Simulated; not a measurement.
# NaTaO₃: frozen-core PAW against all-electron methods

```
Na Ta O
1.0
     3.93100    0.00000    0.00000
     0.00000    3.93100    0.00000
     0.00000    0.00000    3.93100
Na Ta O
1 1 3
Direct
  0.00000 0.00000 0.00000
  0.50000 0.50000 0.50000
  0.50000 0.50000 0.00000
  0.00000 0.50000 0.50000
  0.50000 0.00000 0.50000
```

Atoms are numbered in the order listed.

The geometry is COD entry 1542125, unchecked; take it as a test cell.

No spin–orbit coupling, which matters for the heavy atoms here.

Methods: DFT, PBE, PAW with the program's default frozen-core files, scalar-relativistic; DFT, PBE, all-electron PAW with datasets made for the crystal, scalar-relativistic; DFT, PBE, all-electron LAPW, scalar-relativistic.

For PAW: a Γ-centred 5×5×5 k mesh, Fermi–Dirac smearing of 0.03 eV, cutoff 420 eV, no spin polarisation. The crystal-made all-electron datasets (AE datasets) take a cutoff of 540 eV at this cell. LAPW targets a basis error of 0.5 meV/atom. The runs share mesh, smearing and spin set-up. Plane-wave (PAW) pressures include the program's estimate of the Pulay term.

Stress and pressure are positive in compression.

Spin–orbit coupling is left out, which moves gradients at and beside heavy atoms by some per cent and at worst by a factor of two.

Levels count from the top of the valence band.

```
                            quantity     PAW  AE datasets    LAPW
                      pressure (GPa)    7.31         7.35    7.35
                       band gap (eV)   2.410        2.418   2.418
      highest filled level at M (eV)  -0.019       -0.019  -0.019
        lowest empty level at M (eV)   5.370        5.383   5.384
      highest filled level at X (eV)       ?       -0.799  -0.799
        lowest empty level at X (eV)   2.512        2.521   2.521
field gradient Vzz at O3 (10²¹ V/m²)       ?            ?       –
```

(1) Fill in "PAW" for the row "highest filled level at X (eV)".

(2) Give the missing entry: row "field gradient Vzz at O3 (10²¹ V/m²)", column "PAW".

(3) Fill in "AE datasets" for the row "field gradient Vzz at O3 (10²¹ V/m²)".

## Answers

(1) -0.809.

(2) 1.04.

(3) 0.95.

Run times: 3 timed runs behind this (inputs of 5 atoms) took 37 to 48 s of wall time each, on 2 threads (processor not recorded). The program was a development build.
